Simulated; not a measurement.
**Trial inputs on KIO3**

All trials start from this input:

```yaml
crystal:
  lattice:
    - [3.1016178955, 1.7907199269, 2.6214584419]
    - [-3.1016178955, 1.7907199269, 2.6214584419]
    - [0.0, -3.5814398538, 2.6214584419]
  atoms:
    - { symbol: K, position: [0.00833647, 0.00833647, 0.00833647] }
    - { symbol: I, position: [0.50685166, 0.50685166, 0.50685166] }
    - { symbol: O, position: [0.54541625, 0.54541625, 0.09908368] }
    - { symbol: O, position: [0.09908368, 0.54541625, 0.54541625] }
    - { symbol: O, position: [0.54541625, 0.09908368, 0.54541625] }
basis:
  ecutwfc: 420
kpoints:
  mp_grid: { grid: [3, 3, 3] }
hamiltonian:
  xc: pbe
scf:
  occupations: { method: gaussian, width: 0.1 }
output:
  forces: true
  stress: true
  eigenvalues: true
```

Command:

```bash
dft run input.yaml --threads 1 --pin off --max-ram 1331MiB --backend cpu --events-out ev --progress --plain --runs-dir out
```

The run converges in 7 SCF iterations on 6 irreducible k-points: pressure 4.13 GPa, largest force 1.064 eV/Å, gap on the sampled k-points 4.22 eV.

The inputs are trials, many of them unsound on purpose. Their numbers show the effect of the settings and aren't properties of the material. Each trial's input is given as a difference from the reference's; energies are extrapolated to zero smearing where there is one, and pressure is positive in compression.

**Question.** Trial 1:

```diff
-basis:
-  ecutwfc: 420
+basis: {}
 hamiltonian:
-  xc: pbe
+  xc: blyp
 scf:
+  max_iter: 77
+phonons:
+  method: fd
```

How does this run end?

**Answer.** The program refuses the input:

```text
Error: invalid value for `phonons.supercell`: required by the finite-displacement method on a deck with neither qmesh nor qpoints — the diagonal repeat sets the real-space truncation of the force constants; set supercell: [n1, n2, n3], or qmesh: [n1, n2 …
```

Next try, with these keys changed back:

```diff
-phonons:
-  method: fd
```

The run converges in 6 SCF iterations on 6 irreducible k-points: pressure 6.70 GPa, largest force 1.479 eV/Å, gap on the sampled k-points 4.27 eV. Forces of BLYP on these PAW sets can be off by 10 %.

**Question.** Trial 2:

```diff
 kpoints:
-  mp_grid: { grid: [3, 3, 3] }
+  mp_grid: { grid: [0, 4, 4] }
 hamiltonian:
+  hubbard: { sites: [{ species: Xx, l: d, u_eff: 4.0 }], projectors: atomic }
 scf:
-  occupations: { method: gaussian, width: 0.1 }
+  occupations: { method: fermi_dirac, width: "600 K" }
+  max_iter: 81
```

What happens?

**Answer.** The program refuses the input:

```text
Error: YAML parse error: error: line 18 column 12: hamiltonian.hubbard: `Xx` is not an element symbol (H … Og, case-exact)
```

Next try, with these keys changed back:

```diff
 hamiltonian:
-  hubbard: { sites: [{ species: Xx, l: d, u_eff: 4.0 }], projectors: atomic }
```

The program refuses the input:

```text
Error: invalid value for `kpoints.mp_grid.grid`: each dimension must be in 1..=255
```

Next try, with these keys changed back:

```diff
 kpoints:
-  mp_grid: { grid: [0, 4, 4] }
+  mp_grid: { grid: [3, 3, 3] }
```

The run converges in 7 SCF iterations on 6 irreducible k-points: the reference's energy to 0.01 meV per atom, pressure 4.13 GPa, largest force 1.064 eV/Å, gap on the sampled k-points 4.22 eV.

**Question.** Trial 3 (atoms moved):

```diff
 crystal:
   atoms:
-    - { symbol: K, position: [0.00833647, 0.00833647, 0.00833647] }
-    - { symbol: I, position: [0.50685166, 0.50685166, 0.50685166] }
-    - { symbol: O, position: [0.54541625, 0.54541625, 0.09908368] }
-    - { symbol: O, position: [0.09908368, 0.54541625, 0.54541625] }
-    - { symbol: O, position: [0.54541625, 0.09908368, 0.54541625] }
+    - { symbol: K, position: [0.0231147407, -0.0253614106, 0.0098496321] }
+    - { symbol: I, position: [0.4639605812, 0.4761729872, 0.444636211] }
+    - { symbol: O, position: [0.5081951674, 0.6196104994, 0.1770710797] }
+    - { symbol: O, position: [0.0715948847, 0.5229203207, 0.5712468098] }
+    - { symbol: O, position: [0.5024359869, 0.1515702788, 0.5424562516] }
 basis:
-  ecutwfc: 420
+  ecutwfc: 400
 kpoints:
-  mp_grid: { grid: [3, 3, 3] }
+  mp_grid: { kspacing: 1.5 }
 hamiltonian:
-  xc: pbe
+  xc: r2scan
+  pseudopotentials: { kind: nc }
 scf:
+  max_iter: 80
+  convergence: { dr2_threshold: "1e-7 eV" }
```

What happens?

**Answer.** The run converges in 10 SCF iterations on 1 irreducible k-point: pressure 108 GPa (unreliable at so low a cutoff), largest force 88.590 eV/Å (unreliable too), gap on the sampled k-points 3.87 eV. It warns that the cutoff lies under the recommended one, 1290 eV for these potentials; that the SCF threshold is loose for the stress.

**Question.** Trial 4:

```diff
 kpoints:
-  mp_grid: { grid: [3, 3, 3] }
+  mp_grid: { kspacing: 0.44 }
 hamiltonian:
+  hubbard: { sites: [{ species: O, l: p, u_eff: 1.7 }] }
```

What happens?

**Answer.** The run converges in 9 SCF iterations on 13 irreducible k-points: pressure 3.20 GPa, largest force 0.742 eV/Å, gap on the sampled k-points 2.61 eV. Under a U the state reached may not be the lowest.

**Question.** Trial 5:

```diff
 kpoints:
-  mp_grid: { grid: [3, 3, 3] }
+  mp_grid: { grid: [1, 2, 1] }
 hamiltonian:
+  hubbard: { sites: [{ species: O, l: p, u_eff: 7.5 }] }
```

How does this run end?

**Answer.** The run converges in 9 SCF iterations on 2 irreducible k-points: pressure -2.08 GPa, largest force 4.531 eV/Å, gap on the sampled k-points 5.84 eV. It warns that the mesh lowers the symmetry.

**Question.** Trial 6:

```diff
 basis:
-  ecutwfc: 420
+  ecutwfc: 220
 hamiltonian:
-  xc: pbe
+  xc: rpbe
 scf:
-  occupations: { method: gaussian, width: 0.1 }
+  occupations: { method: gaussian }
```

What happens?

**Answer.** The run converges in 8 SCF iterations on 6 irreducible k-points: pressure 10.06 GPa (unreliable at so low a cutoff), largest force 2.037 eV/Å (unreliable too), gap on the sampled k-points 4.22 eV. It warns that the cutoff lies under the recommended one, 420 eV for these potentials. Forces of RPBE on these PAW sets can be off by 10 %.

**Question.** Trial 7 (volume scaled):

```diff
 crystal:
   lattice:
-    - [3.1016178955, 1.7907199269, 2.6214584419]
-    - [-3.1016178955, 1.7907199269, 2.6214584419]
-    - [0.0, -3.5814398538, 2.6214584419]
+    - [3.0734482657, 1.7744561836, 2.5976497342]
+    - [-3.0734482657, 1.7744561836, 2.5976497342]
+    - [0.0, -3.5489123671, 2.5976497342]
 output:
+  dos: { method: smearing }
```

How does this run end?

**Answer.** The run converges in 7 SCF iterations on 6 irreducible k-points: energy 16.5 meV per atom above the reference, pressure 7.13 GPa, largest force 1.910 eV/Å, gap on the sampled k-points 4.35 eV.

**Question.** Trial 8:

```diff
 hamiltonian:
+  hubbard: { sites: [{ species: O, l: p, u_eff: 2.9 }] }
 scf:
-  occupations: { method: gaussian, width: 0.1 }
+  occupations: { method: tetrahedron_uncorrected }
+  lower_state_search: "off"
```

What does the program give?

**Answer.** The run converges in 9 SCF iterations on 6 irreducible k-points: pressure 2.23 GPa, largest force 0.943 eV/Å, gap on the sampled k-points 4.59 eV. It warns that the printed bands weren't solved further after the SCF.